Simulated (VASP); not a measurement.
Crystal: PdPt.

```xyz
2
Lattice="1.3834 0.7987 4.5604 -1.3834 0.7987 4.5604 0.0000 -1.5974 4.5604" Properties=species:S:1:pos:R:3 pbc="T T T"
Pt    0.0000    0.0000    6.8406
Pd    0.0000    0.0000    0.0000
```

The cell comes from a database or a generator and needn't be the stable form of this composition.

* Program: VASP 6.6.1
* Task: relaxation of cell and atoms
* Functional: PBE
* Potentials or basis: VASP PAW PBE potentials, release 64 (Pt, Pd)
* Cutoff: 600 eV
* k mesh: 11 × 11 × 11
* Occupations: fermi-dirac, width 0.05 eV
* Spin: no spin polarisation

At the start: pressure 4.0 GPa; volume 15.12 Å³/atom.

**Question.** How do energy, volume and symmetry change on relaxing?

**Answer.** Over 9 steps the energy falls by 3.6 meV/atom and the volume is 15.39 Å³/atom (+1.8 %); space group R-3m (No. 166, to 0.05 Å).

Step by step:
| step | energy change (eV) | largest force (eV/Å) | pressure (GPa) | volume (Å³) |
| --- | --- | --- | --- | --- |
| 1 | 0.0000 | 0.0000 | 3.95 | 30.23 |
| 2 | 0.0173 | 0.0000 | -6.76 | 31.89 |
| 3 | -0.0069 | 0.0000 | -0.11 | 30.80 |
| 4 | -0.0069 | 0.0000 | -0.04 | 30.79 |
| 5 | -0.0072 | 0.0000 | 0.02 | 30.77 |
| 6 | -0.0073 | 0.0000 | 0.06 | 30.77 |
| 7 | -0.0073 | 0.0000 | 0.06 | 30.77 |
| 8 | -0.0073 | 0.0000 | -0.09 | 30.79 |
| 9 | -0.0073 | 0.0000 | 0.01 | 30.77 |

Final structure:
```cif
data_structure
_symmetry_space_group_name_H-M 'P 1'
_symmetry_Int_Tables_number 1
_cell_length_a 4.8390
_cell_length_b 4.8390
_cell_length_c 4.8390
_cell_angle_alpha 33.518
_cell_angle_beta 33.518
_cell_angle_gamma 33.518
_cell_volume 30.77
loop_
_atom_site_label
_atom_site_type_symbol
_atom_site_fract_x
_atom_site_fract_y
_atom_site_fract_z
_atom_site_occupancy
Pt1 Pt 0.50000 0.50000 0.50000 1
Pd1 Pd 0.00000 0.00000 0.00000 1
```

Run time: the PBE cell relaxation behind this (2 atoms in its input) took 24 min on one MPI rank of Intel Xeon Platinum 8488C (Sapphire Rapids). Command: `mpirun -np 1 vasp_std > vasp.out`. The host was shared with other jobs, which can slow a run.
